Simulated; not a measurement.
Runs of the program on BaO. The structure is cubic, space group Fm-3m (No. 225). Conventional cell: a = 5.500 Å, b = 5.500 Å, c = 5.500 Å, α = 90.00°, β = 90.00°, γ = 90.00°. Ba (site symmetry m-3m) has 6 O at 2.75 Å as nearest neighbours. O (site symmetry m-3m) is surrounded by 6 Ba at 2.75 Å.

```tsv
task	level	spin	cell	cutoff (eV)	points for each segment of the path	gap on the mesh (eV)	pressure (GPa)	relaxed volume (Å³/atom)
band structure	HSEsol	off	as given	420	4	3.14	-1.1	-
relaxation of cell and atoms	PBEsol0	off	relaxed	420	-	3.82	0.0	20.51
single point	HSE06	SOC, no magnetisation	as given	420	-	3.20	1.3	-
relaxation of cell and atoms	HSEsol	off	relaxed	420	-	(c)	0.0	20.52
band structure	B3LYP	off	as given	420	4	3.70	4.3	-
band structure	r2SCANh	off	as given	500	4	(a)	1.5	-
band structure	r2SCAN0	off	as given	500	4	4.19	0.9	-
band structure	r2SCAN50	off	as given	500	4	6.15	-0.1	-
band structure	HF	off	as given	420	4	(b)	6.3	-
relaxation of cell and atoms	HSE03	off	relaxed	420	-	(d)	0.0	21.18
band structure	HSE03	off	as given	420	4	3.00	1.4	-
band structure	PBEsol0	off	as given	420	4	3.88	-1.1	-
```

Alike in all rows: potentials or basis built-in PAW; k mesh 4 × 4 × 4; smearing fermi-dirac 0.05 eV; the mesh is coarse, so values aren't converged.

Q: Fill in the values left out.

A: (a) 3.04; (b) 10.60; (c) 3.08; (d) 3.06.

Caveats: all runs use coarse meshes; the PAW data sets come from PBE, with cores solved anew for the run's functional, which leaves a small shift of forces and pressure; spin-orbit coupling is left out, which moves the levels of the heavy elements (some runs); the thresholds are loose for stress (some runs); the plane-wave basis is chosen anew once the cell has moved, so the energies of steps on either side of that aren't comparable (some runs).

A k mesh can miss the band edges, and rows without SOC leave out spin-orbit coupling on Ba.

Run times: 12 timed runs behind this (inputs of 2 atoms) needed 29 to 90 s of wall time each (median 76 s), on 2 threads of Arm Neoverse V1 or Arm Neoverse V2. Of these: PBEsol0 cell relaxation, 29 s; HSE03 cell relaxation, 43 s; HSEsol band structure, 69 s; B3LYP band structure, 78 s; HSE03 band structure, 80 s; r2SCAN50 band structure, 90 s. The times give a sense of scale, and aren't a controlled comparison. The hosts were shared, so the times are rough. The program was a development build.
